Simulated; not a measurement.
# SnSb: vibrational, elastic and dielectric response

This session takes SnSb and sets out to tighten the relaxation for response calculations, compute the phonons at Γ and, if it has a gap, its response to an electric field, read the electric field gradients at the nuclei and get the elastic tensor.

Program: an electronic-structure code. Level of theory: DFT PBEsol, scalar-relativistic, plane waves, PAW. These are calculated values, not measurements.

2 further runs of the same task are left out: 2 set aside as unsound or not needed.

**What was measured.**

“Supercondutivity in SnSb with natural superlattice structure”, 2018, arxiv:1808.08500 reports, for a bulk crystal of SnSb: debye temperature 208 K; lattice constant a 4.331 ± 0.002 Å at 300 K; lattice constant c 5.352 ± 0.002 Å at 300 K.

How close the calculation comes is told below.

### Step 1. The starting structure

It takes space group Fm-3m (No. 225, cubic). The conventional cell has a = 6.086 Å, b = 6.086 Å, c = 6.086 Å, α = 90.00°, β = 90.00°, γ = 90.00°. Around Sn (site symmetry m-3m) lie 6 Sb at 3.04 Å. Sb (site symmetry m-3m) has 6 Sn at 3.04 Å as nearest neighbours.

Coordinates:

```xyz
2
Lattice="2.1511 1.2420 3.5158 -2.1511 1.2420 3.5158 0.0000 -2.4839 3.5158" Properties=species:S:1:pos:R:3 pbc="T T T"
Sn    0.0000    0.0000    0.0000
Sb    0.0000    0.0000    5.2737
```

It is the result of an earlier relaxation at this level (volume 28.18 Å³/atom; gap on the mesh: none (metal)).

### Step 2. Tight relaxation for the response runs, with the smearing for a metal

Response runs need a geometry at rest under their own mesh and occupations; hence this stricter relaxation.

File input.yaml:

```yaml
crystal:
  lattice:
    - [2.1511463374, 1.241964917, 3.5157679806]
    - [-2.1511463374, 1.241964917, 3.5157679806]
    - [0.0, -2.4839298339, 3.5157679806]
  atoms:
    - { symbol: Sn, position: [0.0, 0.0, 0.0] }
    - { symbol: Sb, position: [0.5, 0.5, 0.5] }
basis:
  ecutwfc: 420
kpoints:
  mp_grid: { grid: [12, 12, 12] }
hamiltonian:
  xc: pbesol
scf:
  occupations: { method: fermi_dirac, width: 0.15 }
output:
  forces: true
  stress: true
  eigenvalues: true
relax:
  adjacent_minimum: "off"
  f_tol: 0.001
  max_steps: 60
  cell: { stress_tol: 0.01 }
```

Run with:

```
> dft run input.yaml --threads 1 --pin off --max-ram 4096MiB --backend cpu --events-out ev --progress --plain --runs-dir out
```

The log of the run:

```text
Warning: RAYON_NUM_THREADS=1 ignored (pool sized by the plan → 1); use --threads N
Engine: dft, aarch64-unknown-linux-gnu
Pseudopotentials: kind: paw
Pseudopotential: Sn, paw, valence charge 14, recommended cutoff 420 eV (normal), Sn.paw
Pseudopotential: Sb, paw, valence charge 15, recommended cutoff 420 eV (normal), Sb.paw
Functional definition: PBEsol
  exchange = pbesol_x
  correlation = pbesol_c
Crystal: 2 atoms, lattice volume = 56.357 Å³
Basis set: ecut = 420 eV, 1067 PW (Γ), exchange–correlation on 60×60×60 points (8 copies of the dense FFT grid, shifted against one another)
Bands: 19, of which v1, the nominal top of the filled ones, is band 15 counted from 1 (14 counted from 0)
Symmetry: 12 space group operations
Space group: R-3m (ITA 166), of the structure as read, at distance tolerance 3.8e-5 Å
k-points: 189 of 1728
Non-local potential: Sn, projectors of the file, l = 0: 2, l = 1: 2, l = 2: 2, l = 3: 2
Non-local potential: Sb, projectors of the file, l = 0: 2, l = 1: 2, l = 2: 2, l = 3: 2
PAW form: soft (Blöchl's): semilocal exchange-correlation on the pseudo side does not see the compensation charge
PAW frozen core: Sn, regenerated for the run's functional, and the local potential with it (the file was generated under x = pbe(κ = 0.804, μ = 0.2195149727645171), c = pbe(β = 0.06672455060314922))
PAW frozen core: Sb, regenerated for the run's functional, and the local potential with it (the file was generated under x = pbe(κ = 0.804, μ = 0.2195149727645171), c = pbe(β = 0.06672455060314922))
PAW one-centre angular grid: Sn, 590 points (default); XC on 64 Gauss nodes
PAW one-centre angular grid: Sb, 590 points (default); XC on 64 Gauss nodes
Initial density: superposition of atomic densities (neutral atoms: chi_scale 0, normalization atom), corrected by the library's trained network
Initial wavefunctions: pseudopotential atomic-orbital guess
Functional: x = pbesol(κ = 0.804, μ = 0.12345679012345678), c = pbesol(β = 0.046)
SCF iter   1: F=—  HF=-12357.948837 eV  |F-HF|=—  |Δ(HF+E_count)|=         —  Δρ=2.46e-3  dr2=2.88e-3  ethr=1.77e-3  ⟨swp⟩=5.8  Hψ=17715  notcnv=0
preconditioner: auto → Kerker (q_TF=auto, 2.442 Å⁻¹)  [metal: Δε(μ)=0.034 eV  Ē_g=17.619 eV  σ=0.150 eV  W_gap=0.06  n_scr=14 (ndim 8)  ℏωp=21.6 eV  f_vac=0.000  D(μ)=0.97/eV (n_scr^D=0)]
SCF iter   2: F=—  HF=-12357.946007 eV  |F-HF|=—  |Δ(HF+E_count)|=   2.83e-3  Δρ=1.69e-3  dr2=1.51e-3  ethr=9.94e-6  ⟨swp⟩=2.5  Hψ=7420  notcnv=0
SCF iter   3: F=—  HF=-12357.945742 eV  |F-HF|=—  |Δ(HF+E_count)|=   2.65e-4  Δρ=1.03e-3  dr2=3.10e-4  ethr=5.21e-6  ⟨swp⟩=2.0  Hψ=6356  notcnv=0
SCF iter   4: F=—  HF=-12357.945501 eV  |F-HF|=—  |Δ(HF+E_count)|=   2.40e-4  Δρ=2.07e-4  dr2=4.09e-5  ethr=1.07e-6  ⟨swp⟩=2.0  Hψ=6348  notcnv=0
SCF iter   5: F=—  HF=-12357.945501 eV  |F-HF|=—  |Δ(HF+E_count)|=   6.07e-7  Δρ=1.63e-4  dr2=1.56e-5  ethr=1.41e-7  ⟨swp⟩=1.4  Hψ=3990  notcnv=0
SCF iter   6: F=—  HF=-12357.945496 eV  |F-HF|=—  |Δ(HF+E_count)|=   5.08e-6  Δρ=3.02e-5  dr2=6.87e-7  ethr=5.37e-8  ⟨swp⟩=2.0  Hψ=5404  notcnv=0
SCF iter   7: F=-12357.945495 eV  HF=-12357.945496 eV  |F-HF|=8.24e-8  |Δ(HF+E_count)|=   9.53e-8  Δρ=1.42e-5  dr2=7.86e-8  ethr=3.45e-10  ⟨swp⟩=4.0  Hψ=18371  notcnv=0
SCF 1 converged in 7 iterations: F = -12357.945495 eV  dr2 = 7.86e-8
relax step   1: F+E_penalty+E_count = -12357.94549544 eV  Δ(F+E_penalty+E_count) = +0.000e0 eV  max|allowed force component| = 4.628e-29 eV/Å  Δτ_max = 0.0000 Å  P = +0.153 GPa  Ω = 56.357 Å³  (7 SCF iters, dr2 threshold 1.00e-7 eV, accepted)
Crystal: 2 atoms, lattice volume = 56.600 Å³
Initial density: handed on by an earlier stage of this run
Initial wavefunctions: those handed on with the density
iter 1 solved again at ethr=7.36e-8 eV; its pass at ethr=3.10e-3 eV (dr2=2.14e-5 eV) is discarded
SCF iter   1: F=—  HF=-12357.945481 eV  |F-HF|=—  |Δ(HF+E_count)|=         —  Δρ=1.02e-4  dr2=4.98e-6  ethr=7.36e-8  ⟨swp⟩=3.0  Hψ=21485  notcnv=0
preconditioner: auto → Kerker (q_TF=auto, 2.441 Å⁻¹)  [metal: Δε(μ)=0.042 eV  Ē_g=17.648 eV  σ=0.150 eV  W_gap=0.07  n_scr=14 (ndim 8)  ℏωp=21.5 eV  f_vac=0.000  D(μ)=0.98/eV (n_scr^D=0)]
SCF iter   2: F=—  HF=-12357.945483 eV  |F-HF|=—  |Δ(HF+E_count)|=   1.34e-6  Δρ=6.79e-5  dr2=2.58e-6  ethr=1.72e-8  ⟨swp⟩=1.0  Hψ=3591  notcnv=0
SCF iter   3: F=—  HF=-12357.945483 eV  |F-HF|=—  |Δ(HF+E_count)|=   3.45e-7  Δρ=1.20e-5  dr2=1.27e-7  ethr=8.89e-9  ⟨swp⟩=1.0  Hψ=3591  notcnv=0
SCF iter   4: F=-12357.945483 eV  HF=-12357.945483 eV  |F-HF|=2.08e-9  |Δ(HF+E_count)|=   3.21e-8  Δρ=3.18e-6  dr2=5.22e-9  ethr=2.20e-10  ⟨swp⟩=5.8  Hψ=14691  notcnv=0
SCF 2 converged in 4 iterations: F = -12357.945483 eV  dr2 = 5.22e-9
relax step   2: F+E_penalty+E_count = -12357.94548297 eV  Δ(F+E_penalty+E_count) = +1.248e-5 eV  max|allowed force component| = 3.155e-30 eV/Å  Δτ_max = 0.0000 Å  P = -0.098 GPa  Ω = 56.600 Å³  energy of the carried Pulay correction = -5.439e-5 eV  (4 SCF iters, dr2 threshold 6.38e-8 eV, accepted)
Crystal: 2 atoms, lattice volume = 56.505 Å³
iter 1 solved again at ethr=9.88e-9 eV; its pass at ethr=3.10e-3 eV (dr2=2.86e-6 eV) is discarded
SCF iter   1: F=—  HF=-12357.945533 eV  |F-HF|=—  |Δ(HF+E_count)|=         —  Δρ=3.88e-5  dr2=6.96e-7  ethr=9.88e-9  ⟨swp⟩=3.0  Hψ=21458  notcnv=0
preconditioner: auto → Kerker (q_TF=auto, 2.441 Å⁻¹)  [metal: Δε(μ)=0.042 eV  Ē_g=17.655 eV  σ=0.150 eV  W_gap=0.07  n_scr=14 (ndim 8)  ℏωp=21.5 eV  f_vac=0.000  D(μ)=0.98/eV (n_scr^D=0)]
SCF iter   2: F=—  HF=-12357.945534 eV  |F-HF|=—  |Δ(HF+E_count)|=   8.20e-7  Δρ=2.60e-5  dr2=3.49e-7  ethr=2.40e-9  ⟨swp⟩=1.0  Hψ=3591  notcnv=0
SCF iter   3: F=-12357.945534 eV  HF=-12357.945534 eV  |F-HF|=1.75e-9  |Δ(HF+E_count)|=   4.00e-8  Δρ=4.32e-6  dr2=1.80e-8  ethr=9.51e-11  ⟨swp⟩=3.5  Hψ=13635  notcnv=0
SCF 3 converged in 3 iterations: F = -12357.945534 eV  dr2 = 1.80e-8
relax step   3: F+E_penalty+E_count = -12357.94553385 eV  Δ(F+E_penalty+E_count) = -5.089e-5 eV  max|allowed force component| = 1.998e-29 eV/Å  Δτ_max = 0.0000 Å  P = -0.001 GPa  Ω = 56.505 Å³  energy of the carried Pulay correction = -3.315e-5 eV  (3 SCF iters, dr2 threshold 2.76e-8 eV, accepted)
Initial wavefunctions: pseudopotential atomic-orbital guess (no wavefunctions were taken with the density)
iter 1 solved again at ethr=3.19e-7 eV; its pass at ethr=3.10e-3 eV (dr2=9.25e-5 eV) is discarded
SCF iter   1: F=—  HF=-12357.945570 eV  |F-HF|=—  |Δ(HF+E_count)|=         —  Δρ=6.50e-6  dr2=2.20e-8  ethr=3.19e-7  ⟨swp⟩=2.9  Hψ=26693  notcnv=0
eigensolver tolerance schedule: the retry pair's looser diagonalisation over-reported the residual by 4199.34 of it (diagonalisation noise at 0.76 of the residual, at the tolerance the schedule requests for it); recorded, not acted on — ethr = c·dr2/N_el stays at c = 1.0e-1
SCF iter   2: F=—  HF=-12357.945571 eV  |F-HF|=—  |Δ(HF+E_count)|=   4.16e-7  Δρ=3.53e-6  dr2=1.08e-8  ethr=7.59e-11  ⟨swp⟩=2.9  Hψ=7144  notcnv=0
SCF iter   3: F=—  HF=-12357.945571 eV  |F-HF|=—  |Δ(HF+E_count)|=   1.53e-9  Δρ=1.82e-6  dr2=2.77e-9  ethr=3.73e-11  ⟨swp⟩=2.4  Hψ=5411  notcnv=0
SCF iter   4: F=—  HF=-12357.945571 eV  |F-HF|=—  |Δ(HF+E_count)|=  3.44e-10  Δρ=6.18e-7  dr2=1.40e-10  ethr=9.55e-12  ⟨swp⟩=2.0  Hψ=4443  notcnv=0
SCF iter   5: F=—  HF=-12357.945571 eV  |F-HF|=—  |Δ(HF+E_count)|=  2.36e-11  Δρ=6.09e-8  dr2=1.02e-12  ethr=4.84e-13 (applied; sched 1.00e-12)  ⟨swp⟩=2.0  Hψ=5365  notcnv=0
SCF iter   6: F=-12357.945571 eV  HF=-12357.945571 eV  |F-HF|=3.64e-12  |Δ(HF+E_count)|=  3.64e-12  Δρ=1.00e-8  dr2=4.14e-14  ethr=1.00e-12  ⟨swp⟩=5.2  Hψ=14128  notcnv=0
SCF 4 converged in 6 iterations: F = -12357.945571 eV  dr2 = 4.14e-14
relax step   4: F+E_penalty+E_count = -12357.94557061 eV  Δ(F+E_penalty+E_count) = -3.676e-5 eV  max|allowed force component| = 3.261e-29 eV/Å  Δτ_max = 0.0000 Å  P = -0.001 GPa  Ω = 56.505 Å³  stress off target by 5.92e-3 GPa  SCF on the basis re-selected at this cell (its energy is not comparable with the rows above)  (6 SCF iters)
basis re-selected at this cell: Δ(F+E_penalty+E_count) = -3.676e-5 eV, ΔP = -0.000 GPa vs the last step (what re-selecting the basis moved, of the pressure what is left beyond the Pulay correction that the steps carried, after the strain that the cell walked since its last selection, with what the two solves' SCF thresholds leave and, on support functions, any second-order correction that the steps lacked; it is no measure of the basis error at this ecutwfc). This SCF's stress stands 5.92e-3 GPa from its target on what of the cell is left free (relax.cell.stress_tol is 1.00e-2 GPa) and its largest allowed force component is 3.26e-29 eV/Å (relax.f_tol is 1.00e-3 eV/Å): within both
SCF converged after 6 iterations
Free energy (F): -12357.945571 eV
Harris-Foulkes:  -12357.945571 eV  (|F-HF|=3.64e-12)
Internal energy: -12357.873256 eV  (E = F + TS)
E sigma→0 (E₀):  -12357.909413 eV
Entropy (-TS):   -0.072314 eV (-36.157 meV/atom)
Fermi energy:    10.209214 eV
--- Per-component energies (eV) ---
  E_band       = -248.819908
  E_kinetic    = 394.925270
  E_local      = -2431.178356  (includes V_loc(G=0)·N_el)
  E_nonlocal   = 333.896513
  E_hartree    = 1248.352826
  E_xc         = -517.061997
  E_vxc        = -193.980621  (∫ρ·V_xc dr)
  E_paw        = -8564.982132  (= ΣΔE_a)
  E_vpaw       = -849.188353  (= ΣTr[D̂ρ^β])
  E_aug_tail   = -0.000002  (compensation charges beyond the density's cutoff)
  E_ewald      = -2822.442076
  E_core_change = 0.616697  (= ΣΔE_core)
  E_smearing   = -0.072314  (= −TS)
  E_closure    = 0.000000  (closes the sum)
  Σ components = -12357.945571   (vs F -12357.945571, Δ=0.00e0)
--- Forces (eV/Å), atoms counted from 1 ---
  atom   1  Sn     0.00000000     0.00000000     0.00000000
  atom   2  Sb    -0.00000000     0.00000000     0.00000000
  max |Σ_I F_I| component: 6.94e-29 eV/Å
--- Stress (GPa, compression-positive) ---
        0.001160      -0.000000      -0.000000
        0.000000       0.001160      -0.000000
       -0.000000      -0.000000      -0.005919
  P = ⅓ Tr σ = -0.0012 GPa (-0.012 kbar)
--- Band table (eV; the first three rows and the last of 189) ---
  k-point 0: bands = ["-18.5367", "-18.5367", "-18.5226", "-18.5225", "-18.5225", "-11.1602", "-11.1602", "-11.1484", "-11.1484", "-11.1484", "-1.6754", "7.8927", "9.4008", "9.4042", "9.4042", "14.8194", "14.8194", "14.8205", "15.6157"]
  k-point 1: bands = ["-18.5365", "-18.5365", "-18.5224", "-18.5223", "-18.5223", "-11.1611", "-11.1610", "-11.1483", "-11.1479", "-11.1479", "-1.5955", "7.2020", "9.4110", "9.4140", "9.9176", "14.4009", "14.4015", "14.4989", "15.4662"]
  k-point 2: bands = ["-18.5360", "-18.5360", "-18.5221", "-18.5217", "-18.5216", "-11.1636", "-11.1636", "-11.1481", "-11.1463", "-11.1463", "-1.3570", "6.0150", "9.4497", "9.4524", "10.5646", "13.5686", "13.5688", "13.8423", "15.5159"]
  k-point 188: bands = ["-18.5342", "-18.5342", "-18.5208", "-18.5185", "-18.5185", "-11.1750", "-11.1750", "-11.1476", "-11.1392", "-11.1392", "0.5830", "2.0342", "10.0261", "10.0261", "11.1010", "11.1010", "11.4458", "11.8449", "19.6312"]
--- Relaxed structure (3 steps of the walk, 3 accepted, 1 SCFs on fresh bases) ---
  F+E_penalty+E_count = -12357.94557061 eV   max|allowed force component| = 3.261e-29 eV/Å   (the final SCF, on the basis selected at the relaxed cell)
  cell:  # Å, volume = 56.5050 Å³
    - [2.153429468626772, 1.2432830834092143, 3.517505947809941]
    - [-2.153429468626772, 1.2432830834092143, 3.517505947809941]
    - [5.758926785352701e-35, -2.4865661667684047, 3.517505947827623]
  atoms:
    - { symbol: Sn, position: [-4.350601550085285e-37, -3.25770114588324e-37, -3.804151348060837e-37] }
    - { symbol: Sb, position: [0.5000000000000001, 0.5000000000000001, 0.5] }
```

Wall time 41 s (1 thread of Arm Neoverse V1, shared host); peak memory 0.47 GiB.

Step by step:

```
step  E - E(step 1) (eV/cell)  largest force component (eV/Å)  pressure (GPa)  volume (Å³)
   1                   0.0000                          0.0000            0.15        56.36
   2                   0.0000                          0.0000           -0.10        56.60
   3                   0.0000                          0.0000            0.00        56.50
   4                  -0.0001                          0.0000            0.00        56.50
```

Step 1 is the start. Step 4 repeats the geometry before it on a plane-wave basis chosen anew for that cell, so its energy need not be comparable with the rows above.

Lengths and angles in the start's conventional setting:

|  | before | after | change |
| --- | --- | --- | --- |
| a (Å) | 6.086 | 6.091 | +0.1 % |
| b (Å) | 6.086 | 6.091 | +0.1 % |
| c (Å) | 6.086 | 6.091 | +0.1 % |
| α (°) | 89.97 | 89.99 | 0.0 % |
| β (°) | 89.97 | 89.99 | 0.0 % |
| γ (°) | 89.97 | 89.99 | 0.0 % |
| volume (Å³/atom) | 28.18 | 28.25 | +0.3 % |
| shortest distance (Å) | 3.043 | 3.046 | +0.1 % |
| space group (0.01 Å) | Fm-3m | Fm-3m | same |

### Step 3. Linear response at Γ

File input.yaml:

```yaml
crystal:
  lattice:
    - [2.1534294686, 1.2432830834, 3.5175059478]
    - [-2.1534294686, 1.2432830834, 3.5175059478]
    - [0.0, -2.4865661668, 3.5175059478]
  atoms:
    - { symbol: Sn, position: [0.0, 0.0, 0.0] }
    - { symbol: Sb, position: [0.5, 0.5, 0.5] }
basis:
  ecutwfc: 420
kpoints:
  mp_grid: { grid: [12, 12, 12] }
hamiltonian:
  xc: pbesol
scf:
  occupations: { method: fermi_dirac, width: 0.15 }
output:
  eigenvalues: true
phonons:
  method: dfpt
  eigenvectors: true
```

Run with:

```
> dft run input.yaml --threads 1 --pin off --max-ram 4096MiB --backend cpu --events-out ev --progress --plain --runs-dir out
```

The log of the run:

```text
Warning: RAYON_NUM_THREADS=1 ignored (pool sized by the plan → 1); use --threads N
[... 7 set-up lines as earlier in the session ...]
Crystal: 2 atoms, lattice volume = 56.505 Å³
Basis set: ecut = 420 eV, 1067 PW (Γ), exchange–correlation on 60×60×60 points (8 copies of the dense FFT grid, shifted against one another)
Bands: 19, of which v1, the nominal top of the filled ones, is band 15 counted from 1 (14 counted from 0)
[... 1 set-up line as earlier in the session ...]
k-points: 476 of 1728 (irreducible under 2 space group operations, time reversal used)
[... 10 set-up lines as earlier in the session ...]
SCF iter   1: F=—  HF=-12357.948847 eV  |F-HF|=—  |Δ(HF+E_count)|=         —  Δρ=2.51e-3  dr2=2.99e-3  ethr=1.77e-3  ⟨swp⟩=5.8  Hψ=44804  notcnv=0
preconditioner: auto → Kerker (q_TF=auto, 2.441 Å⁻¹)  [metal: Δε(μ)=0.038 eV  Ē_g=17.608 eV  σ=0.150 eV  W_gap=0.06  n_scr=14 (ndim 8)  ℏωp=21.5 eV  f_vac=0.000  D(μ)=0.98/eV (n_scr^D=0)]
SCF iter   2: F=—  HF=-12357.946057 eV  |F-HF|=—  |Δ(HF+E_count)|=   2.79e-3  Δρ=1.66e-3  dr2=1.48e-3  ethr=1.03e-5  ⟨swp⟩=2.6  Hψ=19498  notcnv=0
SCF iter   3: F=—  HF=-12357.945697 eV  |F-HF|=—  |Δ(HF+E_count)|=   3.60e-4  Δρ=7.53e-4  dr2=1.74e-4  ethr=5.11e-6  ⟨swp⟩=2.0  Hψ=15991  notcnv=0
SCF iter   4: F=—  HF=-12357.945577 eV  |F-HF|=—  |Δ(HF+E_count)|=   1.20e-4  Δρ=2.14e-4  dr2=4.51e-5  ethr=5.99e-7  ⟨swp⟩=2.0  Hψ=16008  notcnv=0
SCF iter   5: F=—  HF=-12357.945574 eV  |F-HF|=—  |Δ(HF+E_count)|=   3.57e-6  Δρ=1.39e-4  dr2=1.29e-5  ethr=1.56e-7  ⟨swp⟩=1.0  Hψ=9071  notcnv=0
SCF iter   6: F=—  HF=-12357.945570 eV  |F-HF|=—  |Δ(HF+E_count)|=   3.31e-6  Δρ=2.32e-5  dr2=4.31e-7  ethr=4.45e-8  ⟨swp⟩=3.0  Hψ=16069  notcnv=0
SCF iter   7: F=—  HF=-12357.945571 eV  |F-HF|=—  |Δ(HF+E_count)|=   1.58e-7  Δρ=4.85e-6  dr2=1.44e-8  ethr=1.49e-9  ⟨swp⟩=2.9  Hψ=16264  notcnv=0
SCF iter   8: F=—  HF=-12357.945571 eV  |F-HF|=—  |Δ(HF+E_count)|=   1.91e-9  Δρ=9.41e-7  dr2=2.75e-10  ethr=4.97e-11  ⟨swp⟩=2.0  Hψ=15992  notcnv=0
SCF iter   9: F=-12357.945571 eV  HF=-12357.945571 eV  |F-HF|=7.28e-12  |Δ(HF+E_count)|=  9.46e-11  Δρ=1.03e-7  dr2=3.63e-12  ethr=1.00e-12  ⟨swp⟩=4.5  Hψ=45089  notcnv=0
SCF 1 converged in 9 iterations: F = -12357.945571 eV  dr2 = 3.63e-12
DFPT response loops at Γ: preconditioner auto → Kerker (q_TF=auto, 2.441 Å⁻¹) (partly filled bands, converged f_vac=0.000); β = 1.00, the filter's whole step (`scf.mixing.beta` (0.50) is not read by the response loops under this deck's `scf.mixing.preconditioner`; to damp them name `kerker` or `kerker_dos`, under which they read `scf.mixing.beta`, and type it under 1.00, their step now; both keys bind the ground state too); Broyden in place of MSR1
SCF converged after 9 iterations
Free energy (F): -12357.945571 eV
Harris-Foulkes:  -12357.945571 eV  (|F-HF|=7.28e-12)
Internal energy: -12357.873256 eV  (E = F + TS)
E sigma→0 (E₀):  -12357.909413 eV
Entropy (-TS):   -0.072314 eV (-36.157 meV/atom)
Fermi energy:    10.209214 eV
--- Per-component energies (eV) ---
  E_band       = -248.819873
  E_kinetic    = 394.925280
  E_local      = -2431.178320  (includes V_loc(G=0)·N_el)
  E_nonlocal   = 333.896494
  E_hartree    = 1248.352792
  E_xc         = -517.062000
  E_vxc        = -193.980625  (∫ρ·V_xc dr)
  E_paw        = -8564.982121  (= ΣΔE_a)
  E_vpaw       = -849.188336  (= ΣTr[D̂ρ^β])
  E_aug_tail   = -0.000002  (compensation charges beyond the density's cutoff)
  E_ewald      = -2822.442076
  E_core_change = 0.616697  (= ΣΔE_core)
  E_smearing   = -0.072314  (= −TS)
  E_closure    = 0.000000  (closes the sum)
  Σ components = -12357.945571   (vs F -12357.945571, Δ=0.00e0)
--- Band table (eV; the first three rows and the last of 476) ---
  k-point 0: bands = ["-18.5367", "-18.5367", "-18.5226", "-18.5225", "-18.5225", "-11.1602", "-11.1602", "-11.1484", "-11.1484", "-11.1484", "-1.6754", "7.8927", "9.4008", "9.4042", "9.4042", "14.8194", "14.8194", "14.8205", "15.6157"]
  k-point 1: bands = ["-18.5365", "-18.5365", "-18.5224", "-18.5223", "-18.5223", "-11.1611", "-11.1610", "-11.1483", "-11.1479", "-11.1479", "-1.5955", "7.2020", "9.4110", "9.4140", "9.9176", "14.4009", "14.4015", "14.4989", "15.4662"]
  k-point 2: bands = ["-18.5360", "-18.5360", "-18.5221", "-18.5217", "-18.5216", "-11.1636", "-11.1636", "-11.1481", "-11.1463", "-11.1463", "-1.3570", "6.0150", "9.4497", "9.4524", "10.5646", "13.5686", "13.5688", "13.8423", "15.5159"]
  k-point 475: bands = ["-18.5342", "-18.5342", "-18.5208", "-18.5185", "-18.5185", "-11.1750", "-11.1750", "-11.1476", "-11.1392", "-11.1392", "0.5830", "2.0342", "10.0261", "10.0261", "11.1010", "11.1010", "11.4458", "11.8449", "19.6312"]
--- Phonons (Γ-DFPT): 4 representative perturbations + reference, on 476 of 1728 k-points (Σ response iterations 12) ---
  k mesh reduced under 2 symmetry operations, with k and −k counted as one. Each operation leaves every solved perturbation unchanged. A smaller set is not used because it would not reduce the number of displacements times k-points to solve
  ASR residual: 4.478e-5 → 0.000e0 eV/Å²; symmetrization residual: 3.427e-5 eV/Å²
  ASR residual per site (eV/Å²): 4.48e-5 3.85e-6
  Γ frequencies (cm⁻¹): 0.00 0.00 0.00 83.75 83.83 83.83
  non-analytic LO–TO correction: not included (Born effective charges unavailable; polar crystals: no LO–TO splitting at Γ)
```

It took 3.5 min on 1 thread of Arm Neoverse V1, shared host; peak memory 1.7 GiB.

The optical modes at Γ, the three translations left out (i: imaginary):

```csv
cm⁻¹,meV,modes
84,10.4,1
84,10.4,2
```

Displacements in the lowest optical mode (84 cm⁻¹), eigenvector over the root of the mass, scaled so that the longest move is 1.

| atom | x | y | z |
| --- | --- | --- | --- |
| Sn1 | 0.00 | 0.00 | 1.00 |
| Sb2 | 0.00 | 0.00 | -0.97 |

Displacements in the highest mode (84 cm⁻¹), eigenvector over the root of the mass, scaled so that the longest move is 1. It is one member of a degenerate level, so its direction within the level is arbitrary.

```csv
atom,x,y,z
Sn1,1.00,0.00,0.00
Sb2,-0.97,0.00,0.00
```

(Part 1 of 2 ends here.)
